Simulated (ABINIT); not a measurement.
P2W:

```
W P
1.0
     1.58245   -5.57995    0.00000
     1.58245    5.57995    0.00000
     0.00000    0.00000    4.97320
W P
2 4
Direct
  0.09314 0.90686 0.50000
  0.90686 0.09314 0.00000
  0.29800 0.70200 0.30030
  0.70200 0.29800 0.80030
  0.42990 0.57010 0.61670
  0.57010 0.42990 0.11670
```

| Property | Result |
| --- | --- |
| Program | ABINIT 10.8.3 (patched build) |
| Task | single point |
| Functional | PBEsol |
| Potentials or basis | JTH PAW PBE v2.0 |
| Cutoff | 544 eV |
| k mesh | 9 × 9 × 6 |
| Occupations | fermi-dirac, width 0.05 eV |
| Spin | no spin polarisation |

On this cell: pressure -1.8 GPa; largest force 0.206 eV/Å; band gap on the k mesh none (metal or under the smearing width).

The same run follows on a disturbed copy (atoms moved at random, drawn with an rms of 0.05 Å):

```
W P
1.0
     1.58245   -5.57995    0.00000
     1.58245    5.57995    0.00000
     0.00000    0.00000    4.97320
W P
2 4
Direct
  0.06642 0.88734 0.49551
  0.92087 0.10496 0.99192
  0.28240 0.69175 0.29657
  0.69402 0.29727 0.80412
  0.42522 0.55715 0.60210
  0.56825 0.43002 0.11998
```

What changes?

The energy (extrapolated to zero smearing) moves by +30.8 meV/atom; pressure -0.4 GPa; largest force 1.680 eV/Å; band gap on the k mesh none (metal or under the smearing width).

Forces in eV/Å, atoms in the order of the input:
```
W    1.146 -1.207  0.233
W   -1.034  0.632  0.232
P    0.241 -0.388 -0.305
P   -0.105 -0.702 -0.573
P   -0.061  1.295  0.798
P   -0.186  0.369 -0.385
```

Stress tensor (GPa, compression positive):
```
-0.69 -0.76  0.50
-0.76 -0.01  1.25
 0.50  1.25 -0.62
```

Caveats: the PAW data sets were made with another functional, which shifts forces and pressure a little.

Timing: of two timed runs behind this (PBEsol single point; inputs of 6 atoms), the shorter took 5.8 min of wall time and the longer 13 min, on 4 MPI ranks of Intel Xeon at 2.5 GHz (Skylake/Cascade Lake). Launch command: `mpirun --bind-to none -np 4 abinit run.abi > log 2>&1`. The hosts were shared, so the times are rough.
